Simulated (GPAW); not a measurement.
The system is PbO (Litharge).

```
Pb O
1.0
     3.99000    0.00000    0.00000
     0.00000    3.99000    0.00000
     0.00000    0.00000    5.01000
Pb O
2 2
Direct
  0.50000 0.00000 0.76000
  0.00000 0.50000 0.24000
  0.50000 0.50000 0.00000
  0.00000 0.00000 0.00000
```

```yaml
Program: GPAW 26.7.0
Task: relaxation of cell and atoms
Functional: PBEsol
Potentials_or_basis: PAW data sets generated in the run's folder for this functional
Cutoff: 800 eV
Basis: pw
k_mesh: 4 × 4 × 4
Occupations: fermi-dirac, width 0.05 eV
Spin: no spin polarisation
```

At the start: pressure -1.6 GPa; volume 19.94 Å³/atom.

Problem. How do energy, volume and symmetry change on relaxing?

Solution. Over 14 steps the energy falls by 3.0 meV/atom and the volume is 20.05 Å³/atom (+0.6 %); space group P4/nmm (No. 129, to 0.05 Å).

Step by step:
```
step  energy change (eV)  largest force (eV/Å)  pressure (GPa)  volume (Å³)
   1              0.0000                0.3995           -1.57        79.76
   2             -0.0052                0.2817           -1.11        79.59
   3             -0.0102                0.0055            0.02        79.19
   4             -0.0102                0.0002            0.01        79.20
   5             -0.0104                0.0294           -0.06        79.23
   6             -0.0106                0.0445           -0.05        79.25
   7             -0.0108                0.0402            0.05        79.25
   8             -0.0109                0.0228            0.15        79.25
   9             -0.0109                0.0076            0.20        79.27
  10             -0.0111                0.0091            0.25        79.33
  11             -0.0113                0.0291            0.27        79.52
  12             -0.0116                0.0369            0.21        79.84
  13             -0.0119                0.0225            0.09        80.12
  14             -0.0119                0.0053            0.01        80.20
```

Final structure:
```xyz
4
Lattice="3.9697 0.0000 0.0000 0.0000 3.9697 0.0000 0.0000 0.0000 5.0894" Properties=species:S:1:pos:R:3 pbc="T T T"
Pb    1.9849    0.0000    3.9032
Pb    0.0000    1.9849    1.1862
O     1.9849    1.9849    0.0000
O     0.0000    0.0000    0.0000
```

Caveat: the k mesh is coarse; the real-space grid changes only in steps as the cell moves.

Timing: the PBEsol cell relaxation behind this (4 atoms in its input) took 4.3 min (wall time) on one thread of AMD EPYC 9R45 (Zen 5). The host was shared, so the time is rough.
